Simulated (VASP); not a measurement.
Input of a VASP 6.6.1 run:

The input INCAR:

```
PREC     = Accurate       # precision mode
ENCUT    = 520            # plane-wave cutoff, eV
EDIFF    = 1E-6           # SCF threshold, eV
ISMEAR   = -1             # smearing method
SIGMA    = 0.05           # smearing width, eV
LREAL    = False          # projectors in reciprocal space
LASPH    = True           # aspherical terms in the spheres
NELM     = 100            # most SCF steps
ALGO     = Normal         # electronic algorithm
ISIF     = 2              # what is computed and relaxed
LWAVE    = False          # write WAVECAR
LCHARG   = False          # write CHGCAR
METAGGA  = RTPSS          # meta-GGA
LMIXTAU  = True         
NBANDS   = 18             # bands
```

The input KPOINTS:

```
Automatic mesh
0
Gamma
  10 10 10
```

Contents of POSCAR:

```
BaO2
1.0
   -1.9008000000      1.9008000000      3.3893000000
    1.9008000000     -1.9008000000      3.3893000000
    1.9008000000      1.9008000000     -3.3893000000
Ba O
1 2
Direct
    0.0000000000      0.0000000000      0.0000000000
    0.6093000000      0.6093000000      0.0000000000
    0.3907000000      0.3907000000      0.0000000000
```

File KPOINTS_OPT:

```
path GXYSGZS1NPY1Z,XP
10
line-mode
reciprocal
 0.0000000000  0.0000000000  0.0000000000  G
 0.0000000000  0.0000000000  0.5000000000  X

 0.0000000000  0.0000000000  0.5000000000  X
-0.1572616499  0.1572616499  0.5000000000  Y

-0.1572616499  0.1572616499  0.5000000000  Y
-0.3286308249  0.3286308249  0.3286308249  S

-0.3286308249  0.3286308249  0.3286308249  S
 0.0000000000  0.0000000000  0.0000000000  G

 0.0000000000  0.0000000000  0.0000000000  G
 0.5000000000  0.5000000000 -0.5000000000  Z

 0.5000000000  0.5000000000 -0.5000000000  Z
 0.3286308249  0.6713691751 -0.3286308249  S1

 0.3286308249  0.6713691751 -0.3286308249  S1
 0.0000000000  0.5000000000  0.0000000000  N

 0.0000000000  0.5000000000  0.0000000000  N
 0.2500000000  0.2500000000  0.2500000000  P

 0.2500000000  0.2500000000  0.2500000000  P
 0.5000000000  0.5000000000 -0.1572616499  Y1

 0.5000000000  0.5000000000 -0.1572616499  Y1
 0.5000000000  0.5000000000 -0.5000000000  Z

 0.0000000000  0.0000000000  0.5000000000  X
 0.2500000000  0.2500000000  0.2500000000  P
```

Potentials or basis: VASP PAW PBE potentials, release 64 (Ba_sv, O).

Run with:

```bash
$ cat potpaw_PBE.64/Ba_sv/POTCAR potpaw_PBE.64/O/POTCAR > POTCAR
$ mpirun -np 1 vasp_std > vasp.out
```

Question: What does it give for the largest force?

Answer: 0.515 eV/Å.

Question: What does it give for the pressure?

Answer: 3.3 GPa.

Question: What does it give for the band gap along the path?

Answer: 2.16 eV, direct.

Stress tensor (GPa, compression positive):
```
2.06 0.00 0.00
0.00 2.06 0.00
0.00 0.00 5.71
```

Caveat: the PAW data sets were made with another functional, which shifts forces and pressure a little; spin-orbit coupling is left out, which moves the levels of the heavy elements.

The revTPSS band structure behind this (3 atoms in its input) took 3.3 min (wall time) on one MPI rank of Intel Xeon 6975P-C (Granite Rapids). The host was shared, so the time is rough.
